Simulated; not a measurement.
# Where the states of ZnNi lie

```xyz
2
Lattice="2.7542 0.0000 0.0000 0.0000 2.7542 0.0000 0.0000 0.0000 3.2140" Properties=species:S:1:pos:R:3 pbc="T T T"
Zn    1.3771    1.3771    1.6070
Ni    0.0000    0.0000    0.0000
```

The cell is COD entry 1538139, as deposited and not checked against the literature; nothing was relaxed. It is an old determination, and later ones may differ.

These are results of an electronic-structure code, DFT, PBE, all-electron LAPW, scalar-relativistic, not measurements.

The runs use a Γ-centred 15×15×13 k mesh, Fermi–Dirac smearing of 0.05 eV, basis error target 0.25 meV/atom, spin-polarised from start moments Ni2 1.5 μB (the moments died away, and the run ended non-magnetic).

States per eV and cell, averaged over 0.4 eV, from -9.8 to 5.6 eV, with energies (bin centres) from the Fermi level; empty bins are left out. The partial columns, the largest 4 alone, are projections on Löwdin-orthogonalised atomic shells (those that the program's projection atoms carry: the occupied ones and, for some elements, an empty d or f shell; other empty shells have no column), summed over atoms of an element. Weights on diffuse s and p shells depend on that basis and aren't pure angular character.

```json
{"E (eV)": "-9.7", "total": "0.08", "Zn 3d": "0.00", "Ni 3d": "0.00", "Zn 4s": "0.04", "Ni 4s": "0.04"}
{"E (eV)": "-9.3", "total": "0.14", "Zn 3d": "0.00", "Ni 3d": "0.00", "Zn 4s": "0.07", "Ni 4s": "0.06"}
{"E (eV)": "-8.9", "total": "0.19", "Zn 3d": "0.01", "Ni 3d": "0.00", "Zn 4s": "0.09", "Ni 4s": "0.08"}
{"E (eV)": "-8.5", "total": "0.25", "Zn 3d": "0.02", "Ni 3d": "0.00", "Zn 4s": "0.12", "Ni 4s": "0.10"}
{"E (eV)": "-8.1", "total": "0.39", "Zn 3d": "0.09", "Ni 3d": "0.00", "Zn 4s": "0.17", "Ni 4s": "0.12"}
{"E (eV)": "-7.7", "total": "2.23", "Zn 3d": "1.67", "Ni 3d": "0.04", "Zn 4s": "0.28", "Ni 4s": "0.22"}
{"E (eV)": "-7.3", "total": "9.35", "Zn 3d": "8.76", "Ni 3d": "0.18", "Zn 4s": "0.18", "Ni 4s": "0.20"}
{"E (eV)": "-6.9", "total": "11.00", "Zn 3d": "10.66", "Ni 3d": "0.16", "Zn 4s": "0.10", "Ni 4s": "0.04"}
{"E (eV)": "-6.5", "total": "2.80", "Zn 3d": "2.57", "Ni 3d": "0.03", "Zn 4s": "0.12", "Ni 4s": "0.08"}
{"E (eV)": "-6.1", "total": "0.47", "Zn 3d": "0.19", "Ni 3d": "0.02", "Zn 4s": "0.14", "Ni 4s": "0.11"}
{"E (eV)": "-5.7", "total": "0.46", "Zn 3d": "0.12", "Ni 3d": "0.04", "Zn 4s": "0.18", "Ni 4s": "0.11"}
{"E (eV)": "-5.3", "total": "0.49", "Zn 3d": "0.09", "Ni 3d": "0.06", "Zn 4s": "0.20", "Ni 4s": "0.12"}
{"E (eV)": "-4.9", "total": "0.51", "Zn 3d": "0.07", "Ni 3d": "0.09", "Zn 4s": "0.21", "Ni 4s": "0.13"}
{"E (eV)": "-4.5", "total": "0.55", "Zn 3d": "0.06", "Ni 3d": "0.13", "Zn 4s": "0.22", "Ni 4s": "0.11"}
{"E (eV)": "-4.1", "total": "0.65", "Zn 3d": "0.06", "Ni 3d": "0.23", "Zn 4s": "0.23", "Ni 4s": "0.09"}
{"E (eV)": "-3.7", "total": "0.76", "Zn 3d": "0.06", "Ni 3d": "0.31", "Zn 4s": "0.23", "Ni 4s": "0.11"}
{"E (eV)": "-3.3", "total": "0.72", "Zn 3d": "0.05", "Ni 3d": "0.36", "Zn 4s": "0.12", "Ni 4s": "0.14"}
{"E (eV)": "-2.9", "total": "1.53", "Zn 3d": "0.05", "Ni 3d": "0.99", "Zn 4s": "0.08", "Ni 4s": "0.22"}
{"E (eV)": "-2.5", "total": "2.17", "Zn 3d": "0.06", "Ni 3d": "1.63", "Zn 4s": "0.06", "Ni 4s": "0.18"}
{"E (eV)": "-2.1", "total": "4.88", "Zn 3d": "0.10", "Ni 3d": "4.32", "Zn 4s": "0.04", "Ni 4s": "0.05"}
{"E (eV)": "-1.7", "total": "3.43", "Zn 3d": "0.04", "Ni 3d": "3.09", "Zn 4s": "0.03", "Ni 4s": "0.02"}
{"E (eV)": "-1.3", "total": "4.84", "Zn 3d": "0.07", "Ni 3d": "4.61", "Zn 4s": "0.03", "Ni 4s": "0.05"}
{"E (eV)": "-0.9", "total": "5.51", "Zn 3d": "0.08", "Ni 3d": "5.18", "Zn 4s": "0.06", "Ni 4s": "0.07"}
{"E (eV)": "-0.5", "total": "1.12", "Zn 3d": "0.02", "Ni 3d": "0.86", "Zn 4s": "0.06", "Ni 4s": "0.09"}
{"E (eV)": "-0.1", "total": "0.63", "Zn 3d": "0.01", "Ni 3d": "0.37", "Zn 4s": "0.05", "Ni 4s": "0.08"}
{"E (eV)": "0.3", "total": "0.90", "Zn 3d": "0.01", "Ni 3d": "0.51", "Zn 4s": "0.06", "Ni 4s": "0.14"}
{"E (eV)": "0.7", "total": "0.81", "Zn 3d": "0.01", "Ni 3d": "0.37", "Zn 4s": "0.07", "Ni 4s": "0.14"}
{"E (eV)": "1.1", "total": "0.64", "Zn 3d": "0.01", "Ni 3d": "0.23", "Zn 4s": "0.07", "Ni 4s": "0.10"}
{"E (eV)": "1.5", "total": "0.55", "Zn 3d": "0.01", "Ni 3d": "0.16", "Zn 4s": "0.06", "Ni 4s": "0.08"}
{"E (eV)": "1.9", "total": "0.47", "Zn 3d": "0.00", "Ni 3d": "0.11", "Zn 4s": "0.06", "Ni 4s": "0.07"}
{"E (eV)": "2.3", "total": "0.40", "Zn 3d": "0.00", "Ni 3d": "0.07", "Zn 4s": "0.05", "Ni 4s": "0.05"}
{"E (eV)": "2.7", "total": "0.34", "Zn 3d": "0.00", "Ni 3d": "0.05", "Zn 4s": "0.04", "Ni 4s": "0.04"}
{"E (eV)": "3.1", "total": "0.36", "Zn 3d": "0.00", "Ni 3d": "0.06", "Zn 4s": "0.07", "Ni 4s": "0.04"}
{"E (eV)": "3.5", "total": "0.52", "Zn 3d": "0.00", "Ni 3d": "0.09", "Zn 4s": "0.13", "Ni 4s": "0.10"}
{"E (eV)": "3.9", "total": "0.56", "Zn 3d": "0.01", "Ni 3d": "0.08", "Zn 4s": "0.13", "Ni 4s": "0.13"}
{"E (eV)": "4.3", "total": "0.63", "Zn 3d": "0.00", "Ni 3d": "0.07", "Zn 4s": "0.12", "Ni 4s": "0.13"}
{"E (eV)": "4.7", "total": "0.70", "Zn 3d": "0.00", "Ni 3d": "0.07", "Zn 4s": "0.14", "Ni 4s": "0.12"}
{"E (eV)": "5.1", "total": "0.74", "Zn 3d": "0.00", "Ni 3d": "0.06", "Zn 4s": "0.14", "Ni 4s": "0.13"}
{"E (eV)": "5.5", "total": "0.73", "Zn 3d": "0.00", "Ni 3d": "0.05", "Zn 4s": "0.10", "Ni 4s": "0.11"}
```

Q: Which of the resolved shells contributes most within 0.3 eV of the Fermi level?

A: Ni 3d, with 57 % of all states there; Ni 4s follows with 13 %.

Q: Where is the centre of the filled Zn 3d states between -14 eV and the top of the filled states?

A: -6.92 eV from the Fermi level.

The run behind this (2 atoms in its input) needed 3.1 min on one thread of Arm Neoverse V1. The command was `dft run input.yaml --threads 1 --pin off --max-ram 3072MiB --backend cpu --events-out ev --progress --plain --runs-dir out`. The host was shared, so the time is rough. The program was a development build.
